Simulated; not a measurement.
Runs of the program on Ti. Symmetry: Fm-3m, No. 225, cubic system. The conventional cell has a = 4.060 Å, b = 4.060 Å, c = 4.060 Å, α = 90.00°, β = 90.00°, γ = 90.00°. Ti (site symmetry m-3m) is surrounded by 12 Ti at 2.87 Å. This isn't the form of Ti at room conditions, which is hcp.

```tsv
level	gap on the mesh (eV)	pressure (GPa)	relaxed volume (Å³/atom)
revPBE+D3(BJ)	none	0.0	(b)
PBEsol+D3(BJ)	none	0.0	15.78
RPBE+D4	none	0.0	17.35
revPBE+D4	none	0.0	17.28
PBEsol+D4	none	0.0	16.49
RPBE+D3(BJ)	none	0.0	(a)
```

Alike in all rows: task relaxation of cell and atoms; potentials or basis built-in PAW; no spin polarisation; cell relaxed; k mesh 11 × 11 × 11; cutoff (eV) 420; smearing fermi-dirac 0.05 eV.

**Question.** Estimate the missing entries.

**Answer.** (a) 12.87; (b) 15.97.

Caveats: the plane-wave basis is chosen anew once the cell has moved, so the energies of steps on either side of that aren't comparable; pairwise dispersion overbinds metals, which lowers pressure and volume; the PAW data sets come from PBE, with cores solved anew for the run's functional, which leaves a small shift of forces and pressure; the volume moved by over 15 % (some runs); the volume moved by -23 % from the deposited cell, more than functionals usually miss (some runs).

A gap of «none» marks a metal or a gap under the smearing width.

Runs at the PBE level aren't shown here.

Wall times: PBEsol+D4 cell relaxation, 2.4 s; revPBE+D3(BJ) cell relaxation, 2.4 s; PBEsol+D3(BJ) cell relaxation, 2.5 s; RPBE+D4 cell relaxation, 2.8 s; revPBE+D4 cell relaxation, 2.9 s; RPBE+D3(BJ) cell relaxation, 3.7 s. They ran on 2 threads of Arm Neoverse V1. This isn't a like-for-like benchmark. The hosts were shared, and the program was a development build.
